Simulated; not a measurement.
# CoTe2: a trial structure relaxed

Where does CoTe2 go from the start given, structure listed in a database for this formula (Pnnm, No. 58)?

Method: DFT PBE, scalar-relativistic, plane waves, PAW.

### Step 1. The structure to begin with

It takes space group Pnnm (No. 58, orthorhombic). The conventional cell has a = 5.322 Å, b = 6.391 Å, c = 3.936 Å, α = 90.00°, β = 90.00°, γ = 90.00°. Co (site symmetry 2/m) has 6 Te at 2.61 Å as nearest neighbours. Te (site symmetry m) is surrounded by 3 Co at 2.61 Å and 1 Te at 2.90 Å.

Coordinates:

```
CELL_PARAMETERS angstrom
5.32210 0.00000 0.00000
0.00000 6.39089 0.00000
0.00000 0.00000 3.93612
ATOMIC_POSITIONS crystal
Co 0.00000 0.00000 0.00000
Co 0.50000 0.50000 0.50000
Te 0.21977 0.36554 0.00000
Te 0.78023 0.63446 0.00000
Te 0.71977 0.13446 0.50000
Te 0.28023 0.86554 0.50000
```

### Step 2. Quick check of gap, pressure and forces

Contents of input.yaml:

```yaml
crystal:
  lattice:
    - [5.3220959908, 0.0, 0.0]
    - [0.0, 6.3908920208, 0.0]
    - [0.0, 0.0, 3.93612091]
  atoms:
    - { symbol: Co, position: [0.0, 0.0, 0.0], spin: 3.0 }
    - { symbol: Co, position: [0.5, 0.5, 0.5], spin: 3.0 }
    - { symbol: Te, position: [0.2197701, 0.36554086, 0.0] }
    - { symbol: Te, position: [0.7802299, 0.63445914, 0.0] }
    - { symbol: Te, position: [0.7197701, 0.13445914, 0.5] }
    - { symbol: Te, position: [0.2802299, 0.86554086, 0.5] }
basis:
  ecutwfc: 420
kpoints:
  mp_grid: { grid: [4, 4, 4] }
hamiltonian:
  xc: pbe
scf:
  occupations: { method: gaussian, width: 0.1 }
  lower_state_search: "off"
output:
  forces: true
  stress: true
  eigenvalues: true
  populations: true
magnetization:
  spin_polarized: true
```

On the command line:

```bash
dft run input.yaml --threads 1 --pin off --max-ram 2560MiB --backend cpu --events-out ev --progress --plain --runs-dir out
```

The log of the run, shortened:

```text
[...]
SCF converged after 14 iterations
Magnetization: 1.8812 μB (49.9406 up, 48.0594 down)
Absolute magnetization: 2.1196 μB (∫|ρ↑−ρ↓|, with the PAW one-centre terms)
Spin contamination: 0.0733 ħ² per cell (⟨S²⟩ above its minimum at these occupations)
Per-site moments (μB) at R_I (Å): [(0.9009142659619076, 1.0776885615035552), (0.9009142659619074, 1.0776885615035552), (0.013875513479865114, 1.0776885615035552), (0.013875513479864947, 1.0776885615035552), (0.013875513479864881, 1.0776885615035552), (0.01387551347986496, 1.0776885615035552)]
Free energy (F): -38173.121951 eV
[...]
E sigma→0 (E₀):  -38173.115976 eV
Entropy (-TS):   -0.011948 eV (-1.991 meV/atom)
Fermi energy:    12.967778 eV
[...]
--- Forces (eV/Å), atoms counted from 1 ---
  atom   1  Co     0.00000000     0.00000000     0.00000000
  atom   2  Co     0.00000000     0.00000000     0.00000000
  atom   3  Te     0.27096497    -0.14938401    -0.00000000
  atom   4  Te    -0.27096497     0.14938401     0.00000000
  atom   5  Te     0.27096497     0.14938401    -0.00000000
  atom   6  Te    -0.27096497    -0.14938401     0.00000000
[...]
--- Stress (GPa, compression-positive) ---
        0.486257       0.000000      -0.000000
        0.000000      -1.105473      -0.000000
       -0.000000      -0.000000      -0.217916
  P = ⅓ Tr σ = -0.2790 GPa (-2.790 kbar)
--- Band table (eV; the first three rows and the last of 54) ---
[...]
--- Löwdin populations: 6 sites ---
  site symbol       q [e]    m [muB]
     0     Co     16.6727     0.8718
     1     Co     16.6727     0.8718
     2     Te     15.9972     0.0413
     3     Te     15.9972     0.0413
     4     Te     15.9972     0.0413
     5     Te     15.9972     0.0413
  spilling = 0.006793 (of n_electrons = 98.000000)
```

It took 37 s on 1 thread of Arm Neoverse V2, shared host; peak memory 0.6 GiB.

Per atom:

| atom | moment in the atom's sphere (μB) | Löwdin electrons |
| --- | --- | --- |
| Co1 | 0.90 | 16.67 |
| Co2 | 0.90 | 16.67 |
| Te3 | 0.01 | 16.00 |
| Te4 | 0.01 | 16.00 |
| Te5 | 0.01 | 16.00 |
| Te6 | 0.01 | 16.00 |

The Löwdin counts miss 0.67 of the 98 electrons, which the atomic orbitals do not span, so they are no charges.

From the probe: pressure -0.3 GPa, largest force 0.31 eV/Å, gap on this mesh none (metal). By this gap the next run takes a mesh of 8×6×10.

### Step 3. The relaxation

Contents of input.yaml:

```yaml
crystal:
  lattice:
    - [5.3220959908, 0.0, 0.0]
    - [0.0, 6.3908920208, 0.0]
    - [0.0, 0.0, 3.93612091]
  atoms:
    - { symbol: Co, position: [0.0, 0.0, 0.0], spin: 0.99 }
    - { symbol: Co, position: [0.5, 0.5, 0.5], spin: 0.99 }
    - { symbol: Te, position: [0.2197701, 0.36554086, 0.0] }
    - { symbol: Te, position: [0.7802299, 0.63445914, 0.0] }
    - { symbol: Te, position: [0.7197701, 0.13445914, 0.5] }
    - { symbol: Te, position: [0.2802299, 0.86554086, 0.5] }
basis:
  ecutwfc: 420
kpoints:
  mp_grid: { grid: [8, 6, 10] }
hamiltonian:
  xc: pbe
scf:
  occupations: { method: gaussian, width: 0.1 }
output:
  forces: true
  stress: true
  eigenvalues: true
  populations: true
magnetization:
  spin_polarized: true
relax:
  adjacent_minimum: "off"
  f_tol: 0.01
  max_steps: 80
  cell: { stress_tol: 0.05 }
```

On the command line:

```bash
dft run input.yaml --threads 1 --pin off --max-ram 2560MiB --backend cpu --events-out ev --progress --plain --runs-dir out
```

The log of the run:

```text
Warning: RAYON_NUM_THREADS=1 ignored (pool sized by the plan → 1); use --threads N
Engine: dft, aarch64-unknown-linux-gnu
Pseudopotentials: kind: paw
Pseudopotential: Co, paw, valence charge 17, recommended cutoff 420 eV (normal), Co.paw
Pseudopotential: Te, paw, valence charge 16, recommended cutoff 420 eV (normal), Te.paw
Functional definition: PBE
  parameter kappa = 0.804
  parameter beta = 0.06672455060314922
  exchange = pbe_x(kappa = kappa, mu = beta*pi^2/3)
  correlation = pbe_c(beta = beta)
Crystal: 6 atoms, lattice volume = 133.879 Å³
Basis set: ecut = 420 eV, 2613 PW (Γ), exchange–correlation on 72×90×54 points (8 copies of the dense FFT grid, shifted against one another)
Bands: 60, of which v1, the nominal top of the filled ones, is band 49 counted from 1 (48 counted from 0)
Symmetry: 8 space group operations
Space group: Pnnm (ITA 58), of the structure as read, at distance tolerance 5.1e-5 Å
Magnetic group: BNS 58.393 (UNI 491), of the structure as read, at distance tolerance 5.1e-5 Å
k-points: 120 of 480
Non-local potential: Co, projectors of the file, l = 0: 3, l = 1: 2, l = 2: 3, l = 3: 1
Non-local potential: Te, projectors of the file, l = 0: 2, l = 1: 2, l = 2: 2, l = 3: 2
PAW form: soft (Blöchl's): semilocal exchange-correlation on the pseudo side does not see the compensation charge
PAW one-centre angular grid: Co, 590 points (default); XC on 64 Gauss nodes
PAW one-centre angular grid: Te, 590 points (default); XC on 64 Gauss nodes
Initial density: superposition of atomic densities (chi_scale 0.1, normalization cell)
Starting moments: Σ|m| = 1.98 μB on 2 of 6 sites
Initial wavefunctions: pseudopotential atomic-orbital guess
Functional: x = pbe(κ = 0.804, μ = 0.2195149727645171), c = pbe(β = 0.06672455060314922)
SCF iter   1: F=—  HF=-38169.409971 eV  |F-HF|=—  |Δ(HF+E_count)|=         —  Δρ=2.54e-2 (↑2.18e-2 ↓2.54e-2)  dr2=4.04e0  dr2_m=5.95e-2  M=1.765 μB ∫|m|=1.996 μB  β_m=0.30  ethr=3.10e-3  ⟨swp⟩=7.2  Hψ=54213  notcnv=0  defer=167
Mixer restart at iter 1: flushing history
preconditioner: auto → Kerker (q_TF=auto, 2.590 Å⁻¹)  [metal: Δε(μ)=0.011 eV  Ē_g=7.940 eV  σ=0.100 eV  W_gap=0.06  n_scr=42 (ndim 8)  ℏωp=20.8 eV  f_vac=0.000  D(μ)=3.04/eV (n_scr^D=20)]
spin=Collinear: Kerker preconditioning applied to the charge; magnetization (m = ρ↑ − ρ↓) channel mixes plain (no charge-response kernel on spin).
SCF iter   2: F=—  HF=-38171.466869 eV  |F-HF|=—  |Δ(HF+E_count)|=    2.06e0  Δρ=2.00e-2 (↑1.47e-2 ↓2.00e-2)  dr2=2.85e0  dr2_m=2.68e-2  M=1.733 μB ∫|m|=1.964 μB  β_m=0.65  ethr=3.10e-3  ⟨swp⟩=2.0  Hψ=18386  notcnv=0  defer=1192
SCF iter   3: F=—  HF=-38173.253013 eV  |F-HF|=—  |Δ(HF+E_count)|=    1.79e0  Δρ=1.45e-2 (↑6.79e-3 ↓1.45e-2)  dr2=1.07e0  dr2_m=2.24e-2  M=1.556 μB ∫|m|=1.819 μB  β_m=0.68  ethr=2.91e-3  ⟨swp⟩=3.0  Hψ=21067  notcnv=0  defer=1193
SCF iter   4: F=—  HF=-38172.317864 eV  |F-HF|=—  |Δ(HF+E_count)|=   9.35e-1  Δρ=2.56e-2 (↑2.56e-2 ↓1.96e-2)  dr2=1.66e0  dr2_m=1.63e-2  M=1.488 μB ∫|m|=1.738 μB  β_m=0.61  ethr=1.10e-3  ⟨swp⟩=3.1  Hψ=24993  notcnv=0  defer=1157
SCF iter   5: F=—  HF=-38172.986889 eV  |F-HF|=—  |Δ(HF+E_count)|=   6.69e-1  Δρ=1.35e-2 (↑1.35e-2 ↓1.06e-2)  dr2=4.93e-1  dr2_m=3.12e-3  M=1.516 μB ∫|m|=1.751 μB  β_m=0.81  ethr=1.10e-3  ⟨swp⟩=2.4  Hψ=19969  notcnv=0  defer=1156
SCF iter   6: F=—  HF=-38173.112605 eV  |F-HF|=—  |Δ(HF+E_count)|=   1.26e-1  Δρ=2.04e-3 (↑2.04e-3 ↓1.24e-3)  dr2=1.11e-2  dr2_m=2.59e-4  M=1.522 μB ∫|m|=1.746 μB  β_m=0.90  ethr=5.03e-4  ⟨swp⟩=2.0  Hψ=18673  notcnv=0  defer=1156
SCF iter   7: F=—  HF=-38173.116663 eV  |F-HF|=—  |Δ(HF+E_count)|=         —  Δρ=1.33e-3 (↑2.97e-4 ↓1.33e-3)  dr2=1.61e-3  dr2_m=6.76e-4  M=1.497 μB ∫|m|=1.715 μB  β_m=0.90  ethr=1.13e-5  ⟨swp⟩=2.0  Hψ=28784  notcnv=0  defer=1151
Mixer restart at iter 7: flushing history
SCF iter   8: F=—  HF=-38173.116939 eV  |F-HF|=—  |Δ(HF+E_count)|=   2.75e-4  Δρ=1.26e-3 (↑1.26e-3 ↓5.44e-4)  dr2=2.32e-3  dr2_m=1.75e-4  M=1.491 μB ∫|m|=1.706 μB  β_m=0.80  ethr=1.64e-6  ⟨swp⟩=2.0  Hψ=26293  notcnv=0  defer=1151
SCF iter   9: F=—  HF=-38173.116836 eV  |F-HF|=—  |Δ(HF+E_count)|=   1.03e-4  Δρ=9.70e-4 (↑2.83e-4 ↓9.70e-4)  dr2=1.39e-3  dr2_m=1.61e-4  M=1.484 μB ∫|m|=1.698 μB  β_m=0.74  ethr=1.64e-6  ⟨swp⟩=2.0  Hψ=26505  notcnv=0  defer=1151
SCF iter  10: F=—  HF=-38173.116682 eV  |F-HF|=—  |Δ(HF+E_count)|=   1.55e-4  Δρ=2.61e-4 (↑1.64e-4 ↓2.61e-4)  dr2=3.56e-5  dr2_m=5.12e-5  M=1.477 μB ∫|m|=1.689 μB  β_m=0.82  ethr=1.42e-6  ⟨swp⟩=2.0  Hψ=16741  notcnv=0  defer=1151
SCF iter  11: F=—  HF=-38173.116681 eV  |F-HF|=—  |Δ(HF+E_count)|=   4.81e-7  Δρ=5.13e-5 (↑5.13e-5 ↓1.75e-5)  dr2=5.41e-6  dr2_m=4.72e-7  M=1.472 μB ∫|m|=1.683 μB  β_m=0.75  ethr=3.63e-8  ⟨swp⟩=2.0  Hψ=25250  notcnv=0  defer=1151
SCF iter  12: F=—  HF=-38173.116681 eV  |F-HF|=—  |Δ(HF+E_count)|=   5.81e-7  Δρ=2.85e-5 (↑7.38e-6 ↓2.85e-5)  dr2=8.39e-7  dr2_m=3.18e-7  M=1.471 μB ∫|m|=1.682 μB  β_m=0.87  ethr=5.52e-9  ⟨swp⟩=2.2  Hψ=23092  notcnv=0  defer=1151
SCF iter  13: F=—  HF=-38173.116681 eV  |F-HF|=—  |Δ(HF+E_count)|=   5.18e-7  Δρ=1.94e-5 (↑3.95e-6 ↓1.94e-5)  dr2=4.91e-7  dr2_m=8.86e-8  M=1.470 μB ∫|m|=1.681 μB  β_m=0.94  ethr=8.56e-10  ⟨swp⟩=2.0  Hψ=18441  notcnv=0  defer=1151
SCF iter  14: F=—  HF=-38173.116681 eV  |F-HF|=—  |Δ(HF+E_count)|=   6.54e-8  Δρ=5.84e-6 (↑3.47e-6 ↓5.84e-6)  dr2=1.09e-7  dr2_m=1.83e-9  M=1.470 μB ∫|m|=1.680 μB  β_m=0.93  ethr=5.01e-10  ⟨swp⟩=2.0  Hψ=18416  notcnv=0  defer=1151
SCF iter  15: F=—  HF=-38173.116681 eV  |F-HF|=—  |Δ(HF+E_count)|=   2.56e-9  Δρ=2.25e-6 (↑2.25e-6 ↓2.23e-6)  dr2=2.30e-8  dr2_m=4.42e-12  M=1.470 μB ∫|m|=1.680 μB  β_m=0.91  ethr=1.11e-10  ⟨swp⟩=1.3  Hψ=14587  notcnv=0  defer=1151
SCF iter  16: F=-38173.116681 eV  HF=-38173.116681 eV  |F-HF|=1.14e-9  |Δ(HF+E_count)|=   1.53e-9  Δρ=1.13e-6 (↑1.34e-7 ↓1.13e-6)  dr2=1.46e-9  dr2_m=4.14e-10  M=1.470 μB ∫|m|=1.680 μB  ethr=2.35e-11  ⟨swp⟩=10.1  Hψ=58539  notcnv=0
SCF 1 converged in 16 iterations: F = -38173.116681 eV  dr2 = 1.46e-9
relax step   1: F+E_penalty+E_count = -38173.11668116 eV  Δ(F+E_penalty+E_count) = +0.000e0 eV  max|allowed force component| = 3.260e-1 eV/Å  Δτ_max = 0.0000 Å  P = -0.551 GPa  Ω = 133.879 Å³  (16 SCF iters, dr2 threshold 1.00e-7 eV, accepted)
[... from here on, the SCF cycles and remarks between the steps are left out ...]
relax step   2: F+E_penalty+E_count = -38173.08205962 eV  Δ(F+E_penalty+E_count) = +3.462e-2 eV  max|allowed force component| = 3.856e-1 eV/Å  Δτ_max = 0.1243 Å  P = -1.409 GPa  Ω = 134.921 Å³  energy of the carried Pulay correction = -3.299e-4 eV  (12 SCF iters, dr2 threshold 6.00e-7 eV, rejected (line search))
relax step   3: F+E_penalty+E_count = -38173.16169116 eV  Δ(F+E_penalty+E_count) = -4.501e-2 eV  max|allowed force component| = 5.459e-2 eV/Å  Δτ_max = 0.0606 Å  P = +0.429 GPa  Ω = 131.514 Å³  energy of the carried Pulay correction = +7.581e-4 eV  (16 SCF iters, accepted)
relax step   4: F+E_penalty+E_count = -38173.15887655 eV  Δ(F+E_penalty+E_count) = +2.815e-3 eV  max|allowed force component| = 5.668e-2 eV/Å  Δτ_max = 0.0200 Å  P = +0.021 GPa  Ω = 132.220 Å³  energy of the carried Pulay correction = +5.303e-4 eV  (10 SCF iters, dr2 threshold 6.00e-7 eV, rejected (line search))
relax step   5: F+E_penalty+E_count = -38173.16396313 eV  Δ(F+E_penalty+E_count) = -2.272e-3 eV  max|allowed force component| = 5.714e-3 eV/Å  Δτ_max = 0.0102 Å  P = -0.126 GPa  Ω = 132.426 Å³  energy of the carried Pulay correction = +4.640e-4 eV  (17 SCF iters, accepted)
relax step   6: F+E_penalty+E_count = -38173.16411277 eV  Δ(F+E_penalty+E_count) = -1.496e-4 eV  max|allowed force component| = 9.176e-4 eV/Å  Δτ_max = 0.0005 Å  P = -0.009 GPa  Ω = 132.242 Å³  energy of the carried Pulay correction = +5.234e-4 eV  (11 SCF iters, dr2 threshold 5.39e-8 eV, accepted)
relax step   7: F+E_penalty+E_count = -38173.16363852 eV  Δ(F+E_penalty+E_count) = +4.743e-4 eV  max|allowed force component| = 9.069e-4 eV/Å  Δτ_max = 0.0000 Å  P = -0.011 GPa  Ω = 132.242 Å³  stress off target by 2.16e-2 GPa  SCF on the basis re-selected at this cell (its energy is not comparable with the rows above)  (10 SCF iters)
basis re-selected at this cell: Δ(F+E_penalty+E_count) = +4.743e-4 eV, ΔP = -0.002 GPa vs the last step (what re-selecting the basis moved, of the pressure what is left beyond the Pulay correction that the steps carried, after the strain that the cell walked since its last selection, with what the two solves' SCF thresholds leave and, on support functions, any second-order correction that the steps lacked; it is no measure of the basis error at this ecutwfc). This SCF's stress stands 2.16e-2 GPa from its target on what of the cell is left free (relax.cell.stress_tol is 5.00e-2 GPa) and its largest allowed force component is 9.07e-4 eV/Å (relax.f_tol is 1.00e-2 eV/Å): within both
an SCF from antiferromagnetic starting moments (-0.99, 0.99, 0.00, 0.00, 0.00, 0.00 Bohr magnetons, atom by atom) was not made, so that it is not known whether that order lies lower: the deck asks for what bars it, or types moments that do (magnetization.spin_polarized, in the input reference, names some of the keys), or the run goes by scf.lower_state_search: light, the default, which as a rule tries one only behind a close that has lost an order of both signs, or on which an open d or half-filled 4f shell of a PAW file has lost a moment that was set nearer to Hund's than to what is left; or, under a Hubbard U, one that names an f shell that the input leaves bare beside given moments, or a larger moment for a shell of low spin that is given one. standard, with a start from the atoms, tries one behind each close (in a relaxation, ahead of its steps or at their end). To set out from that order, type those moments (crystal.atoms[].spin; where shells were raised to Hund's moment, beside crystal.symmetry.detect: false) under scf.lower_state_search: light. The bands of the close that named these starting moments, or of the one ahead of a search that led to it (under cold or Methfessel-Paxton smearing those of the Gaussian ahead of it) read a cost of +17.26 meV for the turn to them, carried on from a small turn (+17.26 by the pairs of d shells alone)
SCF converged after 10 iterations
Magnetization: 0.7593 μB (49.3797 up, 48.6203 down)
Absolute magnetization: 0.8728 μB (∫|ρ↑−ρ↓|, with the PAW one-centre terms)
Spin contamination: 0.0184 ħ² per cell (⟨S²⟩ above its minimum at these occupations)
Per-site moments (μB) at R_I (Å): [(0.3695214904403244, 1.0669316489139156), (0.3695214904403249, 1.0669316489139153), (0.004155802911738194, 1.0669316489139156), (0.004155802911737784, 1.0669316489139156), (0.004155802911738038, 1.0669316489139153), (0.004155802911738193, 1.0669316489139156)]
Free energy (F): -38173.163639 eV
Harris-Foulkes:  -38173.163639 eV  (|F-HF|=2.91e-11)
Internal energy: -38173.139326 eV  (E = F + TS)
E sigma→0 (E₀):  -38173.151482 eV
Entropy (-TS):   -0.024313 eV (-4.052 meV/atom)
Fermi energy:    13.196783 eV
--- Per-component energies (eV) ---
  E_band       = -1482.439810
  E_kinetic    = 1633.339103
  E_local      = -11779.872026  (includes V_loc(G=0)·N_el)
  E_nonlocal   = -322.066464
  E_hartree    = 6162.221877
  E_xc         = -815.631255
  E_vxc        = -827.880284  (∫ρ·V_xc dr)
  E_paw        = -21687.469417  (= ΣΔE_a)
  E_vpaw       = -2510.402554  (= ΣTr[D̂ρ^β])
  E_aug_tail   = -0.000619  (compensation charges beyond the density's cutoff)
  E_ewald      = -11363.660524
  E_smearing   = -0.024313  (= −TS)
  E_closure    = -0.000000  (closes the sum)
  Σ components = -38173.163639   (vs F -38173.163639, Δ=0.00e0)
--- Forces (eV/Å), atoms counted from 1 ---
  atom   1  Co     0.00000000     0.00000000     0.00000000
  atom   2  Co     0.00000000     0.00000000     0.00000000
  atom   3  Te    -0.00035357     0.00090690     0.00000000
  atom   4  Te     0.00035357    -0.00090690    -0.00000000
  atom   5  Te    -0.00035357    -0.00090690     0.00000000
  atom   6  Te     0.00035357     0.00090690    -0.00000000
  max |Σ_I F_I| component: 8.67e-19 eV/Å
--- Stress (GPa, compression-positive) ---
       -0.021579       0.000000      -0.000000
        0.000000      -0.018737      -0.000000
       -0.000000      -0.000000       0.006834
  P = ⅓ Tr σ = -0.0112 GPa (-0.112 kbar)
--- Band table (eV; the first three rows and the last of 240) ---
  k-point 0 ↑: bands = ["-81.8632", "-81.8632", "-45.2864", "-45.2864", "-45.1333", "-45.1332", "-45.1151", "-45.1151", "-24.5035", "-24.5014", "-24.4634", "-24.4562", "-24.4503", "-24.4452", "-24.4445", "-24.4443", "-24.4375", "-24.4313", "-24.4244", "-24.4184", "-24.3754", "-24.3727", "-24.3701", "-24.3696", "-24.3628", "-24.3627", "-24.3623", "-24.3605", "-1.0718", "1.3597", "1.8054", "2.3351", "6.3373", "7.6360", "8.8339", "8.8355", "9.7245", "9.8908", "10.0425", "10.0748", "10.2856", "11.2775", "11.4082", "11.4508", "11.4932", "11.6988", "11.8529", "12.6596", "12.6802", "14.1524", "14.7166", "14.9483", "15.1068", "15.5557", "16.2574", "17.2607", "18.2373", "18.3490", "18.4249", "19.6597"]
[... 3 lines left out ...]
--- Relaxed structure (6 steps of the walk, 4 accepted, 1 SCFs on fresh bases) ---
  F+E_penalty+E_count = -38173.16363852 eV   max|allowed force component| = 9.069e-4 eV/Å   (the final SCF, on the basis selected at the relaxed cell)
  cell:  # Å, volume = 132.2416 Å³
    - [5.347124422688571, -6.712179342166526e-33, -4.1073873338891775e-19]
    - [-8.060131846878156e-33, 6.304061191214584, 5.774428425339106e-33]
    - [-3.0377455044662076e-19, 3.556443825729115e-33, 3.9230826739000233]
  atoms:
    - { symbol: Co, position: [-2.1729828235285784e-19, 1.5067770963106894e-35, -8.15494064852137e-36] }
    - { symbol: Co, position: [0.49999999999999994, 0.4999999999999999, 0.5] }
    - { symbol: Te, position: [0.22829729981831973, 0.36172016110471344, -6.400309074101167e-19] }
    - { symbol: Te, position: [0.7717027001816801, 0.6382798388952867, 6.400309074101167e-19] }
    - { symbol: Te, position: [0.7282972998183196, 0.13827983889528664, 0.5] }
    - { symbol: Te, position: [0.2717027001816802, 0.8617201611047132, 0.5] }
--- Löwdin populations: 6 sites ---
  site symbol       q [e]    m [muB]
     0     Co     16.7155     0.3573
     1     Co     16.7155     0.3573
     2     Te     15.9743     0.0144
     3     Te     15.9743     0.0144
     4     Te     15.9743     0.0144
     5     Te     15.9743     0.0144
  spilling = 0.006854 (of n_electrons = 98.000000)
```

Wall time 18 min (1 thread of Arm Neoverse V2, shared host); peak memory 1.3 GiB.

Step by step:

| step | energy from step 1 (eV/cell) | largest force component (eV/Å) | pressure (GPa) | volume (Å³) |
| --- | --- | --- | --- | --- |
| 1 | 0.0000 | 0.3260 | -0.55 | 133.88 |
| 2 | 0.0346 | 0.3856 | -1.41 | 134.92 |
| 3 | -0.0450 | 0.0546 | 0.43 | 131.51 |
| 4 | -0.0422 | 0.0567 | 0.02 | 132.22 |
| 5 | -0.0473 | 0.0057 | -0.13 | 132.43 |
| 6 | -0.0474 | 0.0009 | -0.01 | 132.24 |
| 7 | -0.0470 | 0.0009 | -0.01 | 132.24 |

Step 1 is the start. Step 7 repeats the geometry before it on a plane-wave basis chosen anew for that cell, so its energy need not be comparable with the rows above. Steps 2, 4 were tried and not accepted.

|  | before | after | change |
| --- | --- | --- | --- |
| a (Å) | 5.322 | 5.347 | +0.5 % |
| b (Å) | 6.391 | 6.304 | -1.4 % |
| c (Å) | 3.936 | 3.923 | -0.3 % |
| volume (Å³/atom) | 22.31 | 22.04 | -1.2 % |
| shortest distance (Å) | 2.613 | 2.587 | -1.0 % |
| space group (0.01 Å) | Pnnm | Pnnm | same |

Forces and stress were held to the start's 8 operations: a distortion of lower symmetry was not tested.

By site:

| atom | moment in the atom's sphere (μB) | Löwdin electrons |
| --- | --- | --- |
| Co1 | 0.37 | 16.72 |
| Co2 | 0.37 | 16.72 |
| Te3 | 0.00 | 15.97 |
| Te4 | 0.00 | 15.97 |
| Te5 | 0.00 | 15.97 |
| Te6 | 0.00 | 15.97 |

The Löwdin counts miss 0.67 of the 98 electrons, which the atomic orbitals do not span, so they are no charges.

(Part 1 of 2 ends here.)
